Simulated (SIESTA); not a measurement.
NiHg under changes of volume

One of the cells (14.259 Å³/atom); the others are scaled copies at fixed shape and fractional positions:

```
Hg Ni
1.0
     3.00375    0.00000    0.00000
     0.00000    3.00375    0.00000
     0.00000    0.00000    3.16080
Hg Ni
1 1
Direct
  0.00000 0.00000 0.00000
  0.50000 0.50000 0.50000
```

```yaml
Program: SIESTA 5.4.2
Functional: PBE
Potentials_or_basis: PseudoDojo 0.4 standard (PBE files)
Basis: DZP (energy shift 0.002 Ry)
Grid_cutoff: 800 Ry
Energy_shift: 0.002 Ry
k_mesh: 9 × 9 × 9
Occupations: fermi-dirac, width 0.05 eV
Spin: collinear spin, ferromagnetic start
Starting_moments: "[0.0, 1.0] μB"
```

| volume (Å³/atom) | energy over the lowest point (meV/atom) | pressure (GPa) |
| --- | --- | --- |
| 13.141 | 178.01 | 32.7 |
| 13.420 | 126.46 | 26.7 |
| 13.700 | ? | ? |
| 14.259 | 28.87 | 12.0 |
| 14.539 | 11.23 | 8.4 |
| 14.818 | 0.00 | 4.6 |

What does the run at 13.700 Å³/atom give?

Energy over the lowest point 85.14 meV/atom; pressure 20.9 GPa.

Worked out: A Birch-Murnaghan fit of order 3 (a polynomial in V^(-2/3)) to the other rows has no minimum within the range. It gives 85.20 meV/atom at 13.700 Å³/atom, against the run's 85.14, and -dE/dV = 20.9 GPa, against 20.9.

Energies are extrapolated to zero smearing.

Caveats: semicore shells carry a single zeta, which can move pressures by several GPa and volumes by a few percent; the basis of atomic orbitals isn't converged, which shifts pressures, moduli and gaps.

Timing: 6 timed runs behind this (PBE single point; inputs of 2 atoms) took 98 s to 1.8 min of wall time each (median 1.8 min), on one thread of Arm Neoverse V1. Launch command of the longest: `siesta < NiHg.fdf > NiHg.out 2>&1`. The hosts were shared with other jobs, which can slow a run.
